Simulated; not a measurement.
**HgF$_{2}$: a vibration from a frozen displacement**

Level of theory: DFT LDA, scalar-relativistic, plane waves, PAW. The runs took a 420 eV cutoff, a Γ-centred 8×8×8 mesh and Gaussian smearing (0.05 eV). Spin–orbit coupling is left out, which matters for the heavy elements here. No spin polarisation. Energies are free energies at this smearing, counted from the undisturbed cell; pressure is positive in compression.

The starting cell (as given, not relaxed at this level; it stands at -5.0 GPa, and it needn't be the usual structure):

```xyz
3
Lattice="0.0000 2.7700 2.7700 2.7700 0.0000 2.7700 2.7700 2.7700 0.0000" Properties=species:S:1:pos:R:3 pbc="T T T"
Hg    0.0000    0.0000    0.0000
F     1.3850    1.3850    1.3850
F     4.1550    4.1550    4.1550
```

Every Hg atom is moved by x along the Cartesian unit vector (0.000, -0.707, -0.707); the cell and all other atoms stay fixed. The cell's volume is 42.51 Å³; the moved atoms weigh 200.592 u together and the others 37.997 u. Some rows repeat others by symmetry and weren't run.

```
  x (Å)  ΔE (meV/cell) total force on the moved atoms along the move (eV/Å) pressure (GPa)
-0.3000         193.84                                                1.5002         -0.5643
-0.2625         142.82                                                1.2271         -1.6609
-0.2250         101.38                                                0.9885         -2.5864
-0.1875          68.32                                                0.7792         -3.3511
-0.1500          42.64                                                0.5944         -3.9641
-0.1125          23.51                                                0.4289         -4.4328
-0.0750          10.30                                                0.2780         -4.7632
-0.0375           2.55                                                0.1366         -4.9597
 0.0000           0.00                                                0.0000         -5.0249
 0.0375           2.55                                               -0.1366         -4.9597
 0.0750          10.30                                               -0.2780         -4.7632
 0.1125          23.51                                               -0.4289         -4.4328
 0.1500          42.64                                               -0.5944         -3.9641
 0.1875          68.32                                               -0.7792         -3.3511
 0.2250         101.38                                               -0.9885         -2.5864
 0.2625         142.82                                               -1.2271         -1.6609
 0.3000         193.84                                               -1.5002         -0.5643
```

Problem. What frequency belongs to this motion?

Solution. The force constant is k = −dF/dx = 3.643 eV/Å², from the parabola through x = -0.0375, 0 and 0.0375. In every cell the moved atoms swing against the rest, so the mass is μ = m₁m₂/(m₁ + m₂) = 31.946 u, and ν̃ = 521.5 cm⁻¹ × √(|k|/μ) = 176 cm⁻¹, at this cell's pressure of -5.0 GPa. To first order in x, and within 1 %, the force on every atom lies along the move and, within each of the two groups, in proportion to the atom's mass, so this is itself a mode at the zone centre of this cell, taken without macroscopic field (the transverse frequency in a polar insulator).

Problem. How far does the harmonic law reach?

Solution. At x = -0.300 Å, kx²/2 = 163.94 meV against the computed 193.84 meV (+18.2 %): the well stiffens in this direction at large amplitude.

Problem. The pressure changes with x². What does that say about the frequency under compression?

Solution. With E = k(V)x²/2, k ∝ V^(−2γ) and x scaling with the cell as V^(1/3), P − P0 = −∂E/∂V = (2γ − 2/3) ΔE/V. At x = 0.0750 Å, V(P − P0) = 42.51 × 0.26173 / 160.2 eV = 69.44 meV and ΔE = 10.30 meV, so γ = 1/3 + V(P − P0)/(2ΔE) = 3.70. This is the Grüneisen parameter of the motion under uniform scaling of the cell: shrinking the cell evenly by 1 % in volume raises the frequency by about 3.70 %.

Time and hardware: 7 of the runs behind this (LDA single point; inputs of 3 atoms) took 2 to 6.8 s of wall time each (median 6.7 s), on one thread of Arm Neoverse V1. Launch command: `dft run input.yaml --threads 1 --pin off --max-ram 2560MiB --backend cpu --events-out ev --progress --plain --runs-dir out`. The hosts were shared, so the times are rough. The program was a development build.
